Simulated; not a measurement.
## Cs₃Sb (Fm-3m), tetragonal deformation path

Theory: DFT PBEsol, scalar-relativistic, plane waves, PAW. Settings: plane waves to 420 eV, k-mesh 6×6×6 (Γ-centred), Gaussian smearing 0.05 eV. Spin–orbit coupling is left out, which matters for the heavy elements here. No spin polarisation. Energies are free energies at this smearing, counted from the undisturbed cell; pressure is positive in compression.

The undisturbed cell (as given, not relaxed at this level; it stands at -0.7 GPa, and it needn't be the usual structure):

```yaml
crystal:
  lattice:
    - [0.00000, 4.62278, 4.62278]
    - [4.62278, 0.00000, 4.62278]
    - [4.62278, 4.62278, 0.00000]
  atoms:
    - { symbol: Cs, position: [0.75000, 0.75000, 0.75000] }
    - { symbol: Cs, position: [0.25000, 0.25000, 0.25000] }
    - { symbol: Cs, position: [0.50000, 0.50000, 0.50000] }
    - { symbol: Sb, position: [0.00000, 0.00000, 0.00000] }
```

At fixed volume and fractional coordinates, lengths along (0.000, 0.000, 1.000) are scaled against those across it; ρ is that ratio over its starting value.

| ρ | ΔE (meV/atom) | pressure (GPa) | gap on the mesh (eV) |
| --- | --- | --- | --- |
| 0.650 | 205.2 | 0.9 | 0.00 |
| 0.707 | 96.6 | 0.1 | 0.00 |
| 0.780 | 34.0 | -0.5 | 0.15 |
| 0.850 | 10.7 | -0.6 | 0.34 |
| 0.920 | 2.3 | ? | ? |
| 0.960 | 0.5 | -0.7 | 0.57 |
| 1.000 | 0.0 | -0.7 | 0.61 |
| 1.100 | 2.6 | -0.7 | 0.46 |
| 1.200 | 10.5 | -0.7 | 0.19 |
| 1.300 | 25.5 | -0.7 | 0.00 |
| 1.414 | ? | -0.6 | 0.00 |
| 1.500 | ? | -0.5 | 0.00 |

Where the gap reads zero the k-mesh, chosen for the insulator, is on the coarse side.

Q: Give the withheld values.

A: pressure (GPa) at ρ = 0.920: -0.7; gap on the mesh (eV) at ρ = 0.920: 0.50; ΔE (meV/atom) at ρ = 1.414: 54.2; ΔE (meV/atom) at ρ = 1.500: 85.6.

Cost: 12 of the runs behind this (PBEsol single point; inputs of 4 atoms) took 5.8 to 11 s of wall time each (median 9.9 s), on one thread (processor not recorded). The program was a development build.
